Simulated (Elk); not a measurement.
## Ho2C (R-3m): Fourier components of the computed spin density

```
Ho C
1.0
     1.78477    1.03044    6.06571
    -1.78477    1.03044    6.06571
     0.00000   -2.06087    6.06571
Ho C
2 1
Direct
  0.73975 0.73975 0.73975
  0.26025 0.26025 0.26025
  0.00000 0.00000 0.00000
```

The source of the geometry is a structure from the Materials Project; atoms and cell stay fixed.

Functional, mesh and filling: LDA, 8×8×8 k mesh, Fermi–Dirac smearing of 0.03 eV. Elk is version 11.2.3 with local patches, all-electron APW+lo. Site moments are integrated in spheres about the atoms. Seed fields start moments on Ho1↑, Ho2↑.

Site moments (μB): Ho1 3.67, Ho2 3.67, C3 0.05. Cell moment 7.52 μB.

F_M is the Fourier component of the spin density over the cell (no orbital part, no thermal factor), F_c that of the electron density; indices refer to the reciprocal vectors of the cell shown.

| h k l | equivalent reflections | sin θ/λ (1/Å) | size of F_M (μB/cell) | size of F_c (e/cell) |
| --- | --- | --- | --- | --- |
| 0 0 0 | 1 | 0.000 | 7.519 | 140.00 |
| 1 1 1 | 2 | 0.082 | 1.345 | 30.32 |
| 0 0 1 | 6 | 0.164 | 0.315 | 3.02 |
| -2 -2 -2 | 2 | 0.165 | 5.788 | 103.37 |
| 1 1 0 | 6 | 0.171 | 6.130 | ? |
| -1 -2 -1 | 6 | 0.196 | 5.747 | 112.45 |
| -1 -2 -2 | 6 | 0.212 | 1.747 | 31.20 |
| 3 3 3 | 2 | 0.247 | 2.757 | 54.47 |
| 2 3 2 | 6 | 0.251 | 2.230 | 48.41 |
| 3 3 2 | 6 | 0.273 | 4.306 | 91.26 |
| 0 1 -1 | 6 | 0.280 | 4.801 | 103.32 |
| -2 -1 0 | 12 | 0.292 | 0.882 | 21.52 |
| 4 3 3 | 6 | 0.319 | 3.442 | 74.21 |
| -1 1 -1 | 6 | 0.325 | 0.269 | 3.78 |
| -1 -2 -3 | 12 | 0.325 | 3.897 | ? |
| 0 0 2 | 6 | 0.328 | ? | 91.38 |
| 4 4 4 | 2 | 0.330 | 3.024 | 69.78 |
| 2 0 2 | 6 | 0.342 | 3.869 | 91.84 |

Task: What belongs in the row "-1 -2 -3", column "size of F_c (e/cell)"?

Result: 85.59.

Task: What belongs in the row "1 1 0", column "size of F_c (e/cell)"?

Result: 110.40.

Task: Give the missing entry: row "0 0 2", column "size of F_M (μB/cell)".

Result: 4.171.

Elk makes no search for lower states. Without U a semilocal functional puts the f levels too near the Fermi level, which can change moments and the order of magnetic states; site and cell moments are spin moments. Spin–orbit coupling is left out although heavy atoms are present. With open f shells a run can end in a state that isn't the lowest. The state reached may lie above the lowest one, so it isn't offered as the ground state. None of this fixes the real material's magnetic order: only patterns that fit the cell were computed, without spin fluctuations and on one mesh and smearing, with a functional that can overstate moments.

Timing: the Elk run behind this (3 atoms in its input) took 4 min of wall time on 2 threads of Intel Xeon 6975P-C (Granite Rapids). Command: `OMP_NUM_THREADS=2 elk`. The host was shared with other jobs.
